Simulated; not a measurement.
CoSn2 (I4/mcm): electronic heat capacity and spin susceptibility from the density of states

The calculation used DFT PBE, scalar-relativistic, plane waves, PAW.

Plane waves to 420 eV, a k mesh through Γ of 8×8×8 on the computed 6-atom cell and Gaussian smearing (0.10 eV); no spin polarisation.

Relaxed cell: I4/mcm, a = 6.381 Å, b = 6.381 Å, c = 5.482 Å, α = 90.00°, β = 90.00°, γ = 90.00°, 6 atoms in the primitive cell. Whether it is the stable form of this composition wasn't checked.

The density of states at the Fermi level is 3.072 states/eV in the cell of 6 atoms (2 formula units; both spins, tetrahedra on a 12×12×12 mesh).

**Question.** What Sommerfeld coefficient and Pauli susceptibility does this give?

**Answer.** Per formula unit N(E_F) = 1.536 states/eV. γ = (π²/3) k_B² N(E_F) N_A = 2.357 mJ/(mol K²) per state/eV, so γ = 3.6 mJ/(mol K²), a mole of formula units. χ_P = μ_B² N(E_F) N_A = 3.23×10⁻⁵ emu/mol per state/eV gives 5.0×10⁻⁵ emu/mol. This is the bare band result: a measured γ of the same phase is as a rule larger by a factor 1 + λ from phonons and spin fluctuations, the spin part of χ is larger by the Stoner factor, and a measured χ also holds orbital and core terms. N(E_F) at one energy is sensitive to the mesh where the density of states has sharp peaks.

Spin polarisation was left out, and a magnetic state may lie lower.

A ferromagnetic start lost its moments in a first run, so spin was left out; other magnetic orders weren't tried.

Cost: a run of the PBE single point behind this (6 atoms in its input) needed 70 s of wall time on one thread of Intel Xeon 6975P-C (Granite Rapids), with a peak memory of 0.85 GiB. The command was `dft run input.yaml --threads 1 --pin off --max-ram 2560MiB --backend cpu --events-out ev --progress --plain --runs-dir out`. The host was shared, and the program was a development build.
